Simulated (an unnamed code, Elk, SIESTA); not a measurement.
**PBE equilibrium volume of 12 crystals in 3 set-ups**

The same calculation (PBE, Γ-centred k mesh with a spacing near 0.25 Å⁻¹, Fermi-Dirac smearing of 0.05 eV, no spin-orbit coupling) was run on each cell with:

- A: Elk, APW+lo, large basis, all-electron
- B: SIESTA, PseudoDojo 0.4 standard (PBE files), converted to PSML, in atomic orbitals (DZP)
- C: unnamed-code LAPW, all-electron LAPW, scalar-relativistic

Volumes are energy minima over scaled cells at fixed shape and fractions. Not every cell is the stable form of its formula. Spin polarisation and spin-orbit coupling are off unless named.

```csv
crystal,A (Å³/atom),B (Å³/atom),C (Å³/atom)
"In (I4/mmm, 1 atom)",27.511,27.552,27.523
KF (Fm-3m),19.914,19.559,19.911
CdS (F-43m),26.040,26.106,26.035
BAs (F-43m),13.904,14.151,13.901
"Ti (P6_3/mmc, 2 atoms)",17.399,?,17.399
"Ru (P6_3/mmc, 2 atoms)",13.767,13.916,13.766
"Sc (P6_3/mmc, 2 atoms)",24.688,?,24.690
C (Fd-3m),5.696,?,5.695
CaO (Fm-3m),14.090,14.160,14.092
CdSe (F-43m),29.744,29.783,29.741
KCl (Fm-3m),32.496,32.413,32.488
Mo (Im-3m),15.780,15.954,15.777
```

Question: Estimate what B gave in the places left open.

Answer: In the rows shown B lies +0.26 % from the mean of the all-electron results in the median. The runs gave Ti 17.438 Å³/atom (+0.22 %); Sc 24.634 Å³/atom (-0.22 %); C 5.805 Å³/atom (+1.92 %). The figures use the values as printed, and the reference carries errors of its own.

Wall time of the runs: PBE equation of state in the unnamed code (12 runs), 24 s to 5.7 min each on one thread. They ran on various AMD EPYC, Arm Neoverse and Intel Xeon processors. Each time covers all that its run computed. The hosts were shared, and the unnamed code was a development build.
